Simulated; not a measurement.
Relaxing cerium (fcc)

Method: DFT, PBE, plane waves (420 eV) with PAW, scalar-relativistic.

k-point mesh 11×11×11, Fermi-Dirac smearing 0.05 eV, starting moments 1.00 μB. Cell and atoms relax.

Starting structure:

```yaml
crystal:
  lattice:
    - [0.0, 2.5806, 2.5806]
    - [2.5806, 0.0, 2.5806]
    - [2.5806, 2.5806, 0.0]
  atoms:
    - { symbol: Ce, position: [0.0, 0.0, 0.0], spin: 1.0 }
hamiltonian:
  xc: pbe
  pseudopotentials:
    kind: paw
    paw:
      Ce: "pseudopotentials/Ce.paw"
basis:
  ecutwfc: 420
  fft_grid_basis: typed
kpoints:
  mp_grid: { grid: [11, 11, 11], shift: [0, 0, 0] }
magnetization:
  spin_polarized: true
scf:
  occupations: { method: fermi_dirac, width: 0.05 }
relax:
  max_steps: 60
  f_tol: 0.01
  cell: {}
```

**Question.** The pressure at the start is -5.1 GPa. By how much does the volume change?

**Answer.** From 34.37 to 26.56 Å³ per atom, -22.7 %. The final cell has a = 4.736 Å.

**Question.** How much energy does the relaxation gain?

**Answer.** 180.0 meV per atom.

**Question.** Which magnetic state does it end in?

**Answer.** non-magnetic.

Semilocal functionals give the collapsed, α-like volume of cerium.

With an open f shell the SCF can settle in more than one state.

Cost: the PBE relaxation behind this took 19 s of wall time on 4 threads (processor not recorded). The program was a development build.
